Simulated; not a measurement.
# Varying the input for ZrCu

All trials start from this input:

```yaml
crystal:
  lattice:
    - [3.25266425, 0.0, 0.0]
    - [0.0, 3.25266425, 0.0]
    - [0.0, 0.0, 3.25266425]
  atoms:
    - { symbol: Zr, position: [0.5, 0.5, 0.5] }
    - { symbol: Cu, position: [0.0, 0.0, 0.0] }
basis:
  ecutwfc: 420
kpoints:
  mp_grid: { grid: [8, 8, 8] }
hamiltonian:
  xc: pbe
scf:
  occupations: { method: gaussian, width: 0.1 }
output:
  forces: true
  stress: true
  eigenvalues: true
```

Command:

```bash
dft run input.yaml --threads 1 --pin off --max-ram 1331MiB --backend cpu --events-out ev --progress --plain --runs-dir out
```

The run converges in 6 SCF iterations on 35 irreducible k-points: pressure 2.10 GPa, no gap.

The inputs are trials, many of them unsound on purpose. Their numbers show the effect of the settings and aren't properties of the material. Each trial's input is given as a difference from the reference's; energies are extrapolated to zero smearing where there is one, and pressure is positive in compression. Charged cells sit in a uniform background, and their pressures hang on that convention.

Trial 1:

```diff
+total_charge: 0.1
 kpoints:
-  mp_grid: { grid: [8, 8, 8] }
+  mp_grid: { grid: [1, 1, 1], shift: [0, 0, 0.5] }
+  band_path: { path: [[0, 0, 0], [0.5, 0, 0], [0.5, 0.5, 0.5]], npoints: 8 }
 hamiltonian:
-  xc: pbe
+  xc: blyp
 scf:
+  algorithm: density_mixing
+  max_iter: 78
 output:
+  polarization: {}
```

What does the program give?

The program refuses the input:

```text
  1. output.polarization with scf.occupations: <smearing|tetrahedron|explicit> — the Berry phase is that of a manifold of filled bands, the same in number at every k-point — a smearing, tetrahedron or explicit fill defines no such manifold; use …
  2. output.polarization with total_charge ≠ 0 — the dipole of a cell with a net charge moves with the choice of origin, so its polarisation is not defined as reported here; request it on a neutral cell
```

Next try, with these keys changed back:

```diff
 output:
-  polarization: {}
```

The run converges in 24 SCF iterations on 1 irreducible k-point: pressure 32.87 GPa (with the neutralising background of the charged cell), no gap.

Trial 2:

```diff
-basis:
-  ecutwfc: 420
+basis: {}
 kpoints:
-  mp_grid: { grid: [8, 8, 8] }
+  mp_grid: { grid: [4, 4, 4] }
```

What does the program give?

The run converges in 6 SCF iterations on 10 irreducible k-points: energy 22.6 meV per atom below the reference, pressure 1.18 GPa, no gap.

Trial 3 (volume scaled):

```diff
 crystal:
   lattice:
-    - [3.25266425, 0.0, 0.0]
-    - [0.0, 3.25266425, 0.0]
-    - [0.0, 0.0, 3.25266425]
+    - [3.1680830661, 0.0, 0.0]
+    - [0.0, 3.1680830661, 0.0]
+    - [0.0, 0.0, 3.1680830661]
```

What does the program give?

The run converges in 6 SCF iterations on 35 irreducible k-points: energy 61.5 meV per atom above the reference, pressure 13.85 GPa, no gap.

Trial 4:

```diff
 basis:
-  ecutwfc: 420
+  ecutwfc: 40
 kpoints:
+  band_path: { path: [VBM, CBM], npoints: 5 }
 hamiltonian:
+  hubbard:
+    sites: [{ species: Zr, l: d, u: 6.2, j: 0.65 }]
+    projectors: atomic
 scf:
+  max_iter: 53
```

How does this run end?

It warns that the cutoff lies under the recommended one, 420 eV for these potentials. The program refuses the input:

```text
Error: NSCF n_bands = 18 exceeds the smallest per-k basis n_pw = 16 of the NSCF mesh; raise basis.ecutwfc or lower the requested band count
```

Next try, with these keys changed back:

```diff
 basis:
-  ecutwfc: 40
+  ecutwfc: 420
```

The run converges in 24 SCF iterations on 35 irreducible k-points: pressure 3.04 GPa, no gap. It warns that the count of filled bands differs between k-points. Under a U the state reached may not be the lowest.